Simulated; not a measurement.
**Trial inputs on MnI$_{2}$**

All trials start from this input:

```yaml
crystal:
  lattice:
    - [4.1600018707, 0.0, 0.0]
    - [-2.0800009354, 3.6026672998, 0.0]
    - [0.0, 0.0, 6.82]
  atoms:
    - { symbol: Mn, position: [0.0, 0.0, 0.0], spin: 4.0 }
    - { symbol: I, position: [0.3333333333, 0.6666666667, 0.25] }
    - { symbol: I, position: [0.6666666667, 0.3333333333, 0.75] }
basis:
  ecutwfc: 420
kpoints:
  mp_grid: { grid: [6, 6, 2] }
hamiltonian:
  xc: pbe
scf:
  occupations: { method: gaussian, width: 0.1 }
  lower_state_search: "off"
output:
  forces: true
  stress: true
  eigenvalues: true
  populations: true
magnetization:
  spin_polarized: true
```

Command:

```bash
dft run input.yaml --threads 1 --pin off --max-ram 1331MiB --backend cpu --events-out ev --progress --plain --runs-dir out
```

The run converges in 12 SCF iterations on 14 irreducible k-points: pressure -0.46 GPa, largest force 0.383 eV/Å, gap on the sampled k-points 1.16 eV, cell moment 5.00 μB.

These settings were drawn at random to show what each does; none of the numbers is a converged property of the crystal. Each trial's input is given as a difference from the reference's; energies are extrapolated to zero smearing where there is one, and pressure is positive in compression. Charged cells sit in a uniform background, and their pressures hang on that convention.

Question: Trial 1:

```diff
 crystal:
   atoms:
-    - { symbol: Mn, position: [0.0, 0.0, 0.0], spin: 4.0 }
-    - { symbol: I, position: [0.3333333333, 0.6666666667, 0.25] }
-    - { symbol: I, position: [0.6666666667, 0.3333333333, 0.75] }
+    - { symbol: Mn, position: [0.0, 0.0, 0.0], spin: 4.94 }
+    - { symbol: I, position: [0.3333333333, 0.6666666667, 0.25], spin: 0.11 }
+    - { symbol: I, position: [0.6666666667, 0.3333333333, 0.75], spin: 0.11 }
 basis:
-  ecutwfc: 420
+  ecutwfc: 250
 hamiltonian:
-  xc: pbe
+  xc: pbesol
 scf:
-  occupations: { method: gaussian, width: 0.1 }
+  occupations: { method: fixed }
+  max_iter: 51
+accuracy: high
```

How does this run end?

Answer: The program refuses the input:

```text
Error: inconsistent input (scf.occupations.method, magnetization): a σ = 0 step fill (method: fixed, or a smearing width below the step floor) cannot realise an odd electron count (49) without a locked total moment — the per-k integer fill puts the same N_el/2 bands in each spin channel …
```

Next try, with these keys changed back:

```diff
 scf:
-  occupations: { method: fixed }
+  occupations: { method: gaussian, width: 0.1 }
```

The run converges in 15 SCF iterations on 14 irreducible k-points: pressure -2.31 GPa (unreliable at so low a cutoff), largest force 0.482 eV/Å (unreliable too), gap on the sampled k-points 1.10 eV, cell moment 5.00 μB. It warns that the cutoff lies under the recommended one, 420 eV for these potentials.

Question: Trial 2:

```diff
 crystal:
   atoms:
-    - { symbol: Mn, position: [0.0, 0.0, 0.0], spin: 4.0 }
-    - { symbol: I, position: [0.3333333333, 0.6666666667, 0.25] }
-    - { symbol: I, position: [0.6666666667, 0.3333333333, 0.75] }
+    - { symbol: Mn, position: [0.0, 0.0, 0.0], spin: 4.94 }
+    - { symbol: I, position: [0.3333333333, 0.6666666667, 0.25], spin: 0.11 }
+    - { symbol: I, position: [0.6666666667, 0.3333333333, 0.75], spin: 0.11 }
+total_charge: 1
 kpoints:
-  mp_grid: { grid: [6, 6, 2] }
+  mp_grid: { grid: [3, 3, 1], shift: [0.5, 0.5, 0] }
 scf:
-  occupations: { method: gaussian, width: 0.1 }
+  occupations: { method: fermi_dirac, width: "0.02 Ry" }
+  max_iter: 80
+  convergence: { dr2_threshold: "1e-10 eV" }
```

How does this run end?

Answer: The run converges in 21 SCF iterations on 4 irreducible k-points: pressure -3.67 GPa (with the neutralising background of the charged cell), largest force 0.587 eV/Å, no gap, cell moment 4.10 μB. It warns that the mesh lowers the symmetry.

Question: Trial 3:

```diff
 crystal:
   atoms:
-    - { symbol: Mn, position: [0.0, 0.0, 0.0], spin: 4.0 }
-    - { symbol: I, position: [0.3333333333, 0.6666666667, 0.25] }
-    - { symbol: I, position: [0.6666666667, 0.3333333333, 0.75] }
+    - { symbol: Mn, position: [0.0, 0.0, 0.0], spin: 4.94 }
+    - { symbol: I, position: [0.3333333333, 0.6666666667, 0.25], spin: 0.11 }
+    - { symbol: I, position: [0.6666666667, 0.3333333333, 0.75], spin: 0.11 }
 kpoints:
-  mp_grid: { grid: [6, 6, 2] }
+  mp_grid: { grid: [3, 3, 1], shift: [0.25, 0.25, 0.25] }
 hamiltonian:
-  xc: pbe
+  xc: lda
 scf:
+  n_extra_bands: 20
```

How does this run end?

Answer: The run converges in 12 SCF iterations on 9 irreducible k-points: pressure -4.16 GPa, largest force 0.651 eV/Å, gap on the sampled k-points 1.19 eV, cell moment 5.00 μB. It warns that the mesh lowers the symmetry.

Wall time of the runs with 3 atoms in the input, where recorded: PBEsol single point, 11 s; PBE single point (2 runs), 11 to 17 s each; LDA single point, 14 s. They ran on one thread (processor not recorded). The times give a sense of scale, and aren't a controlled comparison. The program was a development build.
